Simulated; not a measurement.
Crystal: BiRh.

```
Bi Rh
1.0
     4.09400    0.00000    0.00000
    -2.04700    3.54551    0.00000
     0.00000    0.00000    5.66300
Bi Rh
2 2
Direct
  0.66667 0.33333 0.75000
  0.33333 0.66667 0.25000
  0.00000 0.00000 0.50000
  0.00000 0.00000 0.00000
```

* Program: an electronic-structure code
* Task: relaxation of cell and atoms
* Functional: PBEsol
* Dispersion: D3(BJ)
* Potentials or basis: built-in PAW
* Cutoff: 420 eV (not typed: the program's choice for these potentials)
* k mesh: 8 × 8 × 5
* Occupations: fermi-dirac, width 0.05 eV
* Spin: no spin polarisation

At the start: volume 20.55 Å³/atom.

Q: How do energy, volume and symmetry change on relaxing?

A: It ends after 4 steps and the volume is 19.92 Å³/atom (-3.1 %); space group P6_3/mmc (No. 194, to 0.05 Å).

Step by step:
| step | energy change (eV) | largest force (eV/Å) | volume (Å³) |
| --- | --- | --- | --- |
| 1 | 0.0000 | 0.0000 | 82.20 |
| 2 | -0.0357 | 0.0000 | 79.97 |
| 3 | -0.0363 | 0.0000 | 79.68 |
| 4 | -0.0353 | 0.0000 | 79.68 |

Final structure:
```cif
data_structure
_symmetry_space_group_name_H-M 'P 1'
_symmetry_Int_Tables_number 1
_cell_length_a 4.0580
_cell_length_b 4.0580
_cell_length_c 5.5872
_cell_angle_alpha 90.000
_cell_angle_beta 90.000
_cell_angle_gamma 120.000
_cell_volume 79.68
loop_
_atom_site_label
_atom_site_type_symbol
_atom_site_fract_x
_atom_site_fract_y
_atom_site_fract_z
_atom_site_occupancy
Bi1 Bi 0.66667 0.33333 0.75000 1
Bi2 Bi 0.33333 0.66667 0.25000 1
Rh1 Rh 0.00000 0.00000 0.50000 1
Rh2 Rh 0.00000 0.00000 0.00000 1
```

Caveat: the plane-wave basis is chosen anew once the cell has moved, so the energies of steps on either side of that aren't comparable; pairwise dispersion overbinds metals, which lowers pressure and volume; the PAW data sets come from PBE, with cores solved anew for the run's functional, which leaves a small shift of forces and pressure.

Time and hardware: a run of the PBEsol+D3(BJ) cell relaxation behind this (4 atoms in its input) took 24 s of wall time on one thread of Intel Xeon at 2.3 GHz, with a peak memory of 0.43 GiB. Command: `dft run input.yaml --threads 1 --pin off --max-ram 3584MiB --backend cpu --events-out ev --progress --plain --runs-dir out`. The host was shared with other jobs. The program was a development build.
